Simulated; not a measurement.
CaGe2Pd2:

```
Pd Ge Ca
1.0
    -2.15458    2.15458    5.05605
     2.15458   -2.15458    5.05605
     2.15458    2.15458   -5.05605
Pd Ge Ca
2 2 1
Direct
  0.25000 0.75000 0.50000
  0.75000 0.25000 0.50000
  0.62379 0.62379 0.00000
  0.37621 0.37621 0.00000
  0.00000 0.00000 0.00000
```

The cell is a database's computed one.

* Program: an electronic-structure code
* Task: relaxation of cell and atoms
* Functional: PBEsol
* Dispersion: D3(BJ)-ATM
* Potentials or basis: built-in PAW
* Cutoff: 420 eV (not typed: the program's choice for these potentials)
* k mesh: 9 × 9 × 9
* Occupations: fermi-dirac, width 0.05 eV
* Spin: no spin polarisation

At the start: volume 18.78 Å³/atom.

**Question.** Where does the relaxation end?

**Answer.** It ends after 6 steps and the volume is 17.77 Å³/atom (-5.4 %); space group I4/mmm (No. 139, to 0.05 Å).

Step by step:
| step | energy change (eV) | largest force (eV/Å) | volume (Å³) |
| --- | --- | --- | --- |
| 1 | 0.0000 | 0.1354 | 93.89 |
| 2 | -0.0829 | 0.1908 | 88.37 |
| 3 | -0.0872 | 0.0543 | 88.98 |
| 4 | -0.0881 | 0.0064 | 88.88 |
| 5 | -0.0881 | 0.0061 | 88.86 |
| 6 | -0.0869 | 0.0063 | 88.86 |

Final structure:
```
Pd Ge Ca
1.0
    -2.09656    2.09656    5.05370
     2.09656   -2.09656    5.05370
     2.09656    2.09656   -5.05370
Pd Ge Ca
2 2 1
Direct
  0.25000 0.75000 0.50000
  0.75000 0.25000 0.50000
  0.62098 0.62098 0.00000
  0.37902 0.37902 0.00000
  0.00000 0.00000 0.00000
```

Caveat: the plane-wave basis is chosen anew once the cell has moved, so the energies of steps on either side of that aren't comparable; pairwise dispersion overbinds metals, which lowers pressure and volume; the PAW data sets come from PBE, with cores solved anew for the run's functional, which leaves a small shift of forces and pressure.

Timing: a run of the calculation behind this (5 atoms in its input) took 91 s on one thread of Intel Xeon at 2.3 GHz, with a peak memory of 0.58 GiB. Command: `dft run input.yaml --threads 1 --pin off --max-ram 3584MiB --backend cpu --events-out ev --progress --plain --runs-dir out`. The host was shared, and the program was a development build.
